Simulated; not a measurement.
# How the field gradients follow the size of the cell in FeBiO3

Reference cell: a measured structure from the Crystallography Open Database (COD) whose atoms were relaxed with PBE, the cell held.

Space group Cc (No. 9); a = 9.6598, b = 5.5769, c = 5.6289 Å, β = 124.88°.

| site | Wyckoff | site symmetry | x | y | z |
| --- | --- | --- | --- | --- | --- |
| Fe | 4a | 1 | 0.0601 | 0.2499 | 0.2084 |
| Bi | 4a | 1 | 0.3348 | 0.7500 | 0.5327 |
| O5 | 4a | 1 | 0.0719 | 0.9513 | 0.3978 |
| O6 | 4a | 1 | 0.9992 | 0.4761 | 0.3977 |
| O8 | 4a | 1 | 0.2981 | 0.3225 | 0.3980 |

One atom of each set is listed; the run and its k-mesh use a cell of 10 atoms with edges of 5.58, 5.58, 5.63 Å.

All values are calculated (DFT, PBE, plane waves and PAW, scalar-relativistic, collinear spin, 420 eV cutoff, Γ-centred 7×8×7 k-points, Fermi–Dirac smearing 0.02 eV), not measured. Start moments as typed (μB): 5 on each Fe, none on the rest. The program fits them to the shells of the files, so those used differ somewhat.

The cell is scaled uniformly, and the ions relax again at each size.

V_zz in 10²¹ V/m²:

```
V/V₀  Fe V_zz (η)    Bi V_zz (η)   O5 V_zz (η)   O6 V_zz (η)   O8 V_zz (η)
0.94  2.11 (0.00)   -7.32 (0.00)  -2.40 (0.53)  -2.39 (0.53)  -2.39 (0.53)
1.00  2.62 (0.01)  -17.39 (0.00)  -2.97 (0.40)  -2.98 (0.39)  -2.96 (0.40)
1.02  2.90 (0.00)  -19.44 (0.00)  -3.15 (0.38)  -3.15 (0.39)  -3.15 (0.38)
1.04  3.16 (0.00)   -22.5 (0.00)  -3.35 (0.38)  -3.35 (0.38)  -3.35 (0.38)
1.06  3.45 (0.00)   -26.5 (0.00)  -3.59 (0.37)  -3.59 (0.37)  -3.59 (0.37)
```

Q: One more run gives Fe 2.43 (0.00), Bi -13.23 (0.00), O5 -2.76 (0.43), O6 -2.75 (0.44), O8 -2.75 (0.43). At which V/V₀ was it made?

A: V/V₀ = 0.98. Bi changes steadily, and interpolating it between the rows gives 0.975. Logarithmic slopes d ln|V_zz|/d ln V over the series: Fe 4.2, Bi 10.4, O5 3.3, O6 3.4, O8 3.3. Point charges on a uniformly scaled lattice would give −1; atoms that shift within the cell as it changes, and charge that moves in the bonds, make the difference.

The moments were started parallel, and the run ended with some of them reversed. Spin–orbit coupling is left out, which by the program's warning shifts gradients at and beside heavy atoms such as Bi by some per cent, and by up to a factor of two. With these PAW files V_zz is typically within 2 to 3 % of all-electron values, but misses above 10 % occur on Fe. The magnetic order is the one that the run reached from its start moments, not necessarily the measured one.

Run times: 7 timed runs behind this (inputs of 10 atoms) needed 2.3 to 3.1 min of wall time each (median 2.4 min), on 4 threads of AMD EPYC 9R45 (Zen 5). Launch command: `dft run input.yaml --threads 4 --pin off --max-ram 8192MiB --backend cpu --events-out ev --progress --plain --runs-dir out`. The hosts were shared with other jobs. The program was a development build.
